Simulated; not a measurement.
## Cr₂N at several levels of theory

One geometry, relaxed with PBE, and single points on it; plane waves with PAW potentials, scalar-relativistic unless the row names spin-orbit coupling. No spin polarisation. Meshes are on the primitive cell of 9 atoms. Gaps are the least over mesh and band path; pressure is positive in compression. Smearing is Gaussian, 0.10 eV.

```
CELL_PARAMETERS angstrom
4.77196 0.00000 0.00000
-2.38598 4.13264 0.00000
0.00000 0.00000 4.40335
ATOMIC_POSITIONS crystal
Cr 0.32581 0.00000 0.25370
Cr 0.00000 0.32581 0.25370
Cr 0.67419 0.67419 0.25370
Cr 0.00000 0.67419 0.74630
Cr 0.67419 0.00000 0.74630
Cr 0.32581 0.32581 0.74630
N 0.33333 0.66667 0.50000
N 0.66667 0.33333 0.50000
N 0.00000 0.00000 0.00000
```

| level | cutoff (eV) | k mesh | gap (eV) | pressure (GPa) | rough cost with bands (core-min) |
| --- | --- | --- | --- | --- | --- |
| PBE | 420 | 12×12×8 | 0 | 0.0 | 5 |

Problem. What does PBEsol give on the same cell?

Solution.
```csv
level,cutoff (eV),k mesh,gap (eV),pressure (GPa),rough cost with bands (core-min)
PBEsol,420,12×12×8,0,-9.9,5
```

Spin polarisation was left out, and a magnetic state may lie lower.

Hardware for the timed runs behind this: 2 threads of Arm Neoverse V1. The hosts were shared, and the program was a development build.
